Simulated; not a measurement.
BaF₂: all-electron results

```
Ba F
1.0
     0.00000    3.11287    3.11287
     3.11287    0.00000    3.11287
     3.11287    3.11287    0.00000
Ba F
1 2
Cartesian
  0.0000 0.0000 0.0000
  1.5564 1.5564 1.5564
  4.6693 4.6693 4.6693
```

Atom numbers follow the list: Ba1, F2, F3.

Structure from Materials Project entry mp-1029 (possibly hypothetical), not relaxed further.

No spin–orbit coupling, which matters for the heavy atoms here.

Methods: DFT, r2SCAN, all-electron LAPW, scalar-relativistic; DFT, r2SCAN, PAW with the program's default frozen-core files, scalar-relativistic.

For LAPW: a Γ-centred 8×8×8 k mesh, Fermi–Dirac smearing of 0.02 eV, basis error target 0.5 meV/atom, no spin polarisation. PAW takes a cutoff of 500 eV at this cell (files made with PBE, cores remade for this functional). The runs share mesh, smearing and spin set-up. Values come from LAPW unless marked.

* Pressure at this cell: -0.89 GPa
* Band gap: 7.35 eV, indirect from the line K (0.375, 0.375, 0.75)–Γ to Γ
* Smallest direct gap on the path: 7.44 eV
* Löwdin charges (with 0.20 e of the cell spilling out of the atomic basis, so their sizes and signs hang on that basis): Ba1 1.81, F2 -0.80 e
* Bader charges (from the PAW run): Ba1 +1.72, F2 -0.86 e
* Volume per atom: 20.11 Å³

Of two timed runs behind this (inputs of 3 atoms), the shorter took 19 s of wall time and the longer 28 s, on one thread (processor not recorded). The program was a development build.
